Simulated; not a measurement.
# LuN (Fm-3m): a series of runs, part 2 of 2

Earlier steps stand in the parts before.

**4. Single point, HSE06 form with a typed share of exact exchange**

input.yaml

```yaml
crystal:
  lattice:
    - [0.0, 2.383, 2.383]
    - [2.383, 0.0, 2.383]
    - [2.383, 2.383, 0.0]
  atoms:
    - { symbol: Lu, position: [0.0, 0.0, 0.0] }
    - { symbol: "N", position: [0.5, 0.5, 0.5] }
hamiltonian:
  xc: { exchange: pbe, correlation: pbe, exx: { coeff: 0.3, omega: 0.2 } }
  pseudopotentials: { kind: paw }
kpoints:
  mp_grid: { grid: [5, 5, 5] }
scf:
  occupations: { method: fermi_dirac, width: 0.05 }
output:
  forces: true
  stress: true
  eigenvalues: true
  write_density: true
  write_potential: true
  elf: true
  volumetric_format: npy
```

Potentials or basis: built-in PAW.

Launch:

```
$ dft run input.yaml --threads 2 --pin off --max-ram 5632MiB --backend cpu --events-out ev --progress --plain --runs-dir out
```

Log:

```text
Warning: output.stress: scf.convergence.dr2_threshold = 1e-7 eV (the SCF's general default) is looser than the 2e-10 eV advised for a printed stress (1e-10 eV for each atom of the cell: 2). What an SCF threshold leaves in a stress goes as its square root, and in the free energy as the threshold itself, and one threshold admits the most on a small cell: of the crystals measured, under no hybrid functional and no lock of the moments, on runs that ended without the residual-converged pass, on stresses that held no estimate of that error, the worst erred by over 100 MPa in a component at 1e-7 eV an atom and by under 5 at 1e-10. Set scf.convergence.dr2_threshold to 2e-10 eV or tighter. The threshold is an SCF's pass mark: one that does not reach it within its budget of iterations ends unconverged, or closes short of it on a stop that the run arms, and scf.convergence.dr2_threshold's page says what that costs each kind of run
Warning: output.stress: scf.exx.energy_threshold = 1e-6 eV is looser than the 2e-8 eV advised for a stress under a hybrid functional (1e-8 eV for each atom of the cell: 2). Every SCF of the exchange loop can meet its threshold on dr2 while the loop round them stops early: no threshold on dr2 bounds what that leaves in the stress. Set scf.exx.energy_threshold to 2e-8 eV or tighter. The threshold is the loop's pass mark: a loop that does not reach it within its budget of cycles ends unconverged, and scf.exx.energy_threshold's page has the law
Warning: RAYON_NUM_THREADS=2 ignored (pool sized by the plan → 2); use --threads N
Engine: dft, aarch64-unknown-linux-gnu
Pseudopotentials: kind: paw
Pseudopotential: Lu, paw, valence charge 25, recommended cutoff 420 eV (normal), Lu.paw
Pseudopotential: N, paw, valence charge 5, recommended cutoff 420 eV (normal), N.paw
Functional definition: unnamed
  parameter a_1 = 0.3
  parameter omega_1 = 0.2/angstrom
  exchange = pbe_x + (-a_1)*pbe_x_sr(omega_1) + a_1*exact_x_sr(omega_1)
  correlation = pbe_c
Crystal: 2 atoms, lattice volume = 27.065 Å³
Basis set: ecut = 420 eV, 531 PW (Γ), exchange–correlation on 48×48×48 points (8 copies of the dense FFT grid, shifted against one another)
Bands: 19, of which v1, the nominal top of the filled ones, is band 15 counted from 1 (14 counted from 0)
Symmetry: 48 space group operations
Space group: Fm-3m (ITA 225), of the structure as read, at distance tolerance 3.0e-5 Å
k-points: 10 of 125
Non-local potential: Lu, projectors of the file, l = 0: 3, l = 1: 2, l = 2: 2, l = 3: 3
Non-local potential: N, projectors of the file, l = 0: 2, l = 1: 2, l = 2: 1
PAW form: soft (Blöchl's): semilocal exchange-correlation on the pseudo side does not see the compensation charge
PAW frozen core: Lu, regenerated for the run's functional, and the local potential with it (the file was generated under x = pbe(κ = 0.804, μ = 0.2195149727645171), c = pbe(β = 0.06672455060314922))
PAW frozen core: N, regenerated for the run's functional, and the local potential with it (the file was generated under x = pbe(κ = 0.804, μ = 0.2195149727645171), c = pbe(β = 0.06672455060314922))
PAW one-centre angular grid: Lu, 590 points (default); XC on 96 Gauss nodes
PAW one-centre angular grid: N, 110 points (default); XC on 64 Gauss nodes
Initial density: superposition of atomic densities (neutral atoms: chi_scale 0, normalization atom), corrected by the library's trained network
Initial wavefunctions: pseudopotential atomic-orbital guess
Functional: x = pbe(κ = 0.804, μ = 0.2195149727645171), c = pbe(β = 0.06672455060314922), warm-up for x = pbe(κ = 0.804, μ = 0.2195149727645171) + 0.3 (exact − pbe) at short range (hse, ω = 0.2 Å⁻¹), c = pbe(β = 0.06672455060314922)
SCF iter   1: F=—  HF=-15119.926877 eV  |F-HF|=—  |Δ(HF+E_count)|=         —  Δρ=2.84e-3  dr2=1.67e-3  ethr=1.77e-3  ⟨swp⟩=5.0  Hψ=785  notcnv=0
preconditioner: auto → none  [insulator: Δε(μ)=0.150 eV  Ē_g=14.441 eV  σ=0.050 eV  W_gap=0.62  n_scr=14 (ndim 8)  ℏωp=37.8 eV  f_vac=0.000  D(μ)=0.40/eV (n_scr^D=0)]
[... 49 lines left out ...]
Frozen-core exchange: fock
Harris-Foulkes:  -15119.749298 eV  (|F-HF|=2.88e-9)
Internal energy: -15119.749298 eV  (E = F + TS)
E sigma→0 (E₀):  -15119.749298 eV
Entropy (-TS):   -0.000000 eV (-0.000 meV/atom)
Fermi energy:    16.470866 eV
--- Per-component energies (eV) ---
  E_band       = 69.644988
  E_kinetic    = 548.275994
  E_local      = -6179.183957  (includes V_loc(G=0)·N_el)
  E_nonlocal   = 606.074736
  E_hartree    = 2585.394361
  E_xc         = -211.677056
  E_vxc        = -252.445257  (∫ρ·V_xc dr)
  E_exx        = -144.922691  (= α·E_x^exact, valence–valence)
  E_paw        = -7412.115147  (= ΣΔE_a)
  E_vpaw       = 465.979811  (= ΣTr[D̂ρ^β])
  E_aug_tail   = 0.000166  (compensation charges beyond the density's cutoff)
  E_ewald      = -4913.574726
  E_core_change = 1.979022  (= ΣΔE_core)
  E_smearing   = -0.000000  (= −TS)
  E_closure    = -0.000000  (closes the sum)
  Σ components = -15119.749298   (vs F -15119.749298, Δ=0.00e0)
--- Forces (eV/Å), atoms counted from 1 ---
  atom   1  Lu     0.00000000    -0.00000000     0.00000000
  atom   2  N      0.00000000    -0.00000000     0.00000000
  max |Σ_I F_I| component: 5.15e-29 eV/Å
--- Stress (GPa, compression-positive) ---
       -0.956088       0.000000       0.000000
       -0.000000      -0.956088      -0.000000
        0.000000      -0.000000      -0.956088
  P = ⅓ Tr σ = -0.9561 GPa (-9.561 kbar)
--- Band table (eV; the first three rows and the last of 10) ---
  k-point 0: bands = ["-41.7916", "-10.6605", "-10.6605", "-10.6605", "0.0840", "9.6366", "9.6366", "9.6366", "9.7251", "9.8730", "9.8730", "9.8730", "15.7936", "15.7936", "15.7936", "20.5653", "20.5653", "20.5653", "20.7137"]
  k-point 1: bands = ["-41.7730", "-11.0276", "-10.6853", "-10.6853", "0.8350", "9.6158", "9.6895", "9.6895", "9.7494", "9.8393", "9.8393", "9.8739", "13.4198", "14.5190", "14.5190", "20.7840", "21.6856", "21.6856", "23.0250"]
  k-point 2: bands = ["-41.7427", "-11.5584", "-10.7249", "-10.7249", "2.1254", "9.6908", "9.7771", "9.7771", "9.7952", "9.8251", "9.8251", "9.8752", "10.7078", "13.0773", "13.0773", "22.4387", "24.0730", "24.0730", "24.7382"]
  k-point 9: bands = ["-41.7242", "-11.3294", "-11.0890", "-10.9086", "1.6271", "9.7059", "9.7575", "9.7847", "9.8086", "9.8261", "9.8310", "9.8567", "12.2441", "13.4236", "13.5953", "20.5321", "23.1286", "25.4287", "26.0029"]
```

rho_z.tsv:

```text
# z_ang	rho[e/angstrom^3]
# format = dft-planar-average/11
# lattice	0.000000000	2.383000000	2.383000000
# lattice	2.383000000	0.000000000	2.383000000
# lattice	2.383000000	2.383000000	0.000000000
# sites	2
# site	71	0.000000000	0.000000000	0.000000000
# site	7	2.383000000	2.383000000	2.383000000
0.000000	2.875365e0
0.140420	2.687816e0
0.280839	2.210175e0
0.421259	1.631902e0
0.561678	1.122307e0
0.702098	7.621536e-1
[... 16 lines left out ...]
3.089232	2.210175e0
3.229651	2.687816e0
```

v_z.tsv:

```text
# z_ang	v_es[eV]	v_tot[eV]
# format = dft-planar-average/11
# xc	{"exchange":"pbe","correlation":"pbe","exx":{"coeff":0.3,"omega":0.2}}
# density_cutoff_ev	1680
# datasets	Lu=:simpson_from_first_knot:soft:fock:shift=0	N=:simpson_from_first_knot:soft:fock:shift=0
# lattice	0.000000000	2.383000000	2.383000000
# lattice	2.383000000	0.000000000	2.383000000
# lattice	2.383000000	2.383000000	0.000000000
# sites	2
# site	71	0.000000000	0.000000000	0.000000000
# site	7	2.383000000	2.383000000	2.383000000
0.000000	-2.960158e-1	-1.027367e1
0.140420	1.509846e-1	-9.793913e0
0.280839	1.428200e0	-8.407173e0
0.421259	3.366549e0	-6.286159e0
0.561678	5.711271e0	-3.711473e0
0.702098	8.184036e0	-1.004585e0
[... 16 lines left out ...]
3.089232	1.428200e0	-8.407173e0
3.229651	1.509846e-1	-9.793913e0
```

It took 11 s on 2 threads of Arm Neoverse V2, shared host; peak memory 0.66 GiB.

What came out:

| Item | Value |
| --- | --- |
| Free energy | -15119.7493 eV |
| Pressure | -1.0 GPa |
| Band gap on the k mesh | 1.39 eV, indirect (least direct gap 2.19 eV) |

Caveat: the k mesh is coarse (spacing up to 0.46 Å⁻¹), so the values aren't converged, least of all with exact exchange; odd divisions of the mesh miss points on the zone boundary, where band edges often lie, so the gap on the mesh can be too wide; the pressure holds a Pulay correction of +0.3 GPa for the finite cutoff; spin-orbit coupling is left out, which moves the levels of the heavy elements; the PAW data sets come from PBE, with cores solved anew for the run's functional, which leaves a small shift of forces and pressure; the thresholds are loose for stress.

**5. Single point, HSE06 form with a typed share of exact exchange**

input.yaml: that of step 4 with these lines changed.

```diff
@@ -9,3 +9,3 @@
 hamiltonian:
-  xc: { exchange: pbe, correlation: pbe, exx: { coeff: 0.3, omega: 0.2 } }
+  xc: { exchange: pbe, correlation: pbe, exx: { coeff: 0.4, omega: 0.2 } }
   pseudopotentials: { kind: paw }
@@ -19,5 +19 @@
   eigenvalues: true
-  write_density: true
-  write_potential: true
-  elf: true
-  volumetric_format: npy
```

Potentials or basis: built-in PAW.

Launch:

```
$ dft run input.yaml --threads 2 --pin off --max-ram 5632MiB --backend cpu --events-out ev --progress --plain --runs-dir out
```

Log:

```text
Warning: output.stress: scf.convergence.dr2_threshold = 1e-7 eV (the SCF's general default) is looser than the 2e-10 eV advised for a printed stress (1e-10 eV for each atom of the cell: 2). What an SCF threshold leaves in a stress goes as its square root, and in the free energy as the threshold itself, and one threshold admits the most on a small cell: of the crystals measured, under no hybrid functional and no lock of the moments, on runs that ended without the residual-converged pass, on stresses that held no estimate of that error, the worst erred by over 100 MPa in a component at 1e-7 eV an atom and by under 5 at 1e-10. Set scf.convergence.dr2_threshold to 2e-10 eV or tighter. The threshold is an SCF's pass mark: one that does not reach it within its budget of iterations ends unconverged, or closes short of it on a stop that the run arms, and scf.convergence.dr2_threshold's page says what that costs each kind of run
Warning: output.stress: scf.exx.energy_threshold = 1e-6 eV is looser than the 2e-8 eV advised for a stress under a hybrid functional (1e-8 eV for each atom of the cell: 2). Every SCF of the exchange loop can meet its threshold on dr2 while the loop round them stops early: no threshold on dr2 bounds what that leaves in the stress. Set scf.exx.energy_threshold to 2e-8 eV or tighter. The threshold is the loop's pass mark: a loop that does not reach it within its budget of cycles ends unconverged, and scf.exx.energy_threshold's page has the law
Warning: RAYON_NUM_THREADS=2 ignored (pool sized by the plan → 2); use --threads N
[... 5 set-up lines as earlier in the session ...]
  parameter a_1 = 0.4
[... 3 set-up lines as earlier in the session ...]
Crystal: 2 atoms, lattice volume = 27.065 Å³
Basis set: ecut = 420 eV, 531 PW (Γ), exchange–correlation on 48×48×48 points (8 copies of the dense FFT grid, shifted against one another)
Bands: 19, of which v1, the nominal top of the filled ones, is band 15 counted from 1 (14 counted from 0)
[... 2 set-up lines as earlier in the session ...]
k-points: 10 of 125
[... 9 set-up lines as earlier in the session ...]
Functional: x = pbe(κ = 0.804, μ = 0.2195149727645171), c = pbe(β = 0.06672455060314922), warm-up for x = pbe(κ = 0.804, μ = 0.2195149727645171) + 0.4 (exact − pbe) at short range (hse, ω = 0.2 Å⁻¹), c = pbe(β = 0.06672455060314922)
SCF iter   1: F=—  HF=-15119.929239 eV  |F-HF|=—  |Δ(HF+E_count)|=         —  Δρ=3.46e-3  dr2=2.13e-3  ethr=1.77e-3  ⟨swp⟩=5.0  Hψ=780  notcnv=0
[... 50 lines left out ...]
Stability not checked: this state was not tested for a lower state beside it, because the functional holds exact exchange (a hybrid, or Hartree-Fock), whose exchange loop this test does not read (fock_operator; see scf.lower_state_search)
Free energy (F): -15119.786045 eV
Frozen-core exchange: fock
Harris-Foulkes:  -15119.786045 eV  (|F-HF|=2.36e-11)
Internal energy: -15119.786045 eV  (E = F + TS)
E sigma→0 (E₀):  -15119.786045 eV
Fermi energy:    16.379492 eV
--- Per-component energies (eV) ---
  E_band       = 41.385132
  E_kinetic    = 547.012189
  E_local      = -6178.833603  (includes V_loc(G=0)·N_el)
  E_nonlocal   = 601.065803
  E_hartree    = 2586.327198
  E_xc         = -188.725738
  E_vxc        = -224.022373  (∫ρ·V_xc dr)
  E_exx        = -193.543362  (= α·E_x^exact, valence–valence)
  E_paw        = -7382.116501  (= ΣΔE_a)
  E_vpaw       = 510.595086  (= ΣTr[D̂ρ^β])
  E_aug_tail   = 0.000166  (compensation charges beyond the density's cutoff)
  E_ewald      = -4913.574726
  E_core_change = 2.602521  (= ΣΔE_core)
  E_smearing   = -0.000000  (= −TS)
  E_closure    = 0.000007  (closes the sum)
  Σ components = -15119.786045   (vs F -15119.786045, Δ=-1.82e-12)
--- Forces (eV/Å), atoms counted from 1 ---
  atom   1  Lu     0.00000000    -0.00000000     0.00000000
  atom   2  N      0.00000000    -0.00000000    -0.00000000
  max |Σ_I F_I| component: 1.68e-29 eV/Å
--- Stress (GPa, compression-positive) ---
       -1.491624      -0.000000       0.000000
        0.000000      -1.491624      -0.000000
        0.000000      -0.000000      -1.491624
  P = ⅓ Tr σ = -1.4916 GPa (-14.916 kbar)
--- Band table (eV; the first three rows and the last of 10) ---
  k-point 0: bands = ["-43.0841", "-11.4198", "-11.4198", "-11.4198", "-0.7954", "8.4306", "8.4306", "8.4306", "8.5073", "8.6457", "8.6457", "8.6457", "15.4719", "15.4719", "15.4719", "20.8055", "20.8055", "20.8055", "20.9497"]
  k-point 1: bands = ["-43.0645", "-11.8078", "-11.4442", "-11.4442", "-0.0147", "8.4253", "8.4805", "8.4805", "8.5310", "8.6138", "8.6138", "8.6464", "13.0409", "14.1771", "14.1771", "21.0040", "21.9526", "21.9526", "23.3049"]
  k-point 2: bands = ["-43.0327", "-12.3654", "-11.4834", "-11.4834", "1.3190", "8.5302", "8.5542", "8.5542", "8.5875", "8.6006", "8.6006", "8.6476", "10.1974", "12.7036", "12.7036", "22.6771", "24.4195", "24.4195", "25.0459"]
  k-point 9: bands = ["-43.0134", "-12.1198", "-11.8650", "-11.6776", "0.7965", "8.5040", "8.5399", "8.5632", "8.5829", "8.5992", "8.6067", "8.6304", "11.8264", "13.0403", "13.2408", "20.7363", "23.4259", "25.7685", "26.3994"]
```

It took 11 s on 2 threads of Arm Neoverse V2, shared host; peak memory 0.66 GiB.

What came out:

* Free energy: -15119.7860 eV
* Pressure: -1.5 GPa
* Band gap on the k mesh: 1.85 eV, indirect (least direct gap 2.67 eV)

Caveat: the k mesh is coarse (spacing up to 0.46 Å⁻¹), so the values aren't converged, least of all with exact exchange; odd divisions of the mesh miss points on the zone boundary, where band edges often lie, so the gap on the mesh can be too wide; the pressure holds a Pulay correction of +0.3 GPa for the finite cutoff; spin-orbit coupling is left out, which moves the levels of the heavy elements; the PAW data sets come from PBE, with cores solved anew for the run's functional, which leaves a small shift of forces and pressure; the thresholds are loose for stress.

**6. Overview**

| share of exact exchange | gap on the mesh (eV) | pressure (GPa) |
| --- | --- | --- |
| 0.2 | 0.94 | -0.5 |
| 0.25 | 1.16 | -0.7 |
| 0.3 | 1.39 | -1.0 |
| 0.4 | 1.85 | -1.5 |

Alike in all rows: task single point; level HSE06 form with a typed share of exact exchange; potentials or basis built-in PAW; no spin polarisation; cell as given; k mesh 5 × 5 × 5; cutoff (eV) 420; smearing fermi-dirac 0.05 eV; the mesh is coarse, so values aren't converged.

Caveats: all runs use coarse meshes; odd divisions of the mesh miss points on the zone boundary, where band edges often lie, so the gap on the mesh can be too wide; spin-orbit coupling is left out, which moves the levels of the heavy elements; the PAW data sets come from PBE, with cores solved anew for the run's functional, which leaves a small shift of forces and pressure; the thresholds are loose for stress.

Absolute energies hang on the potentials; compare differences alone.
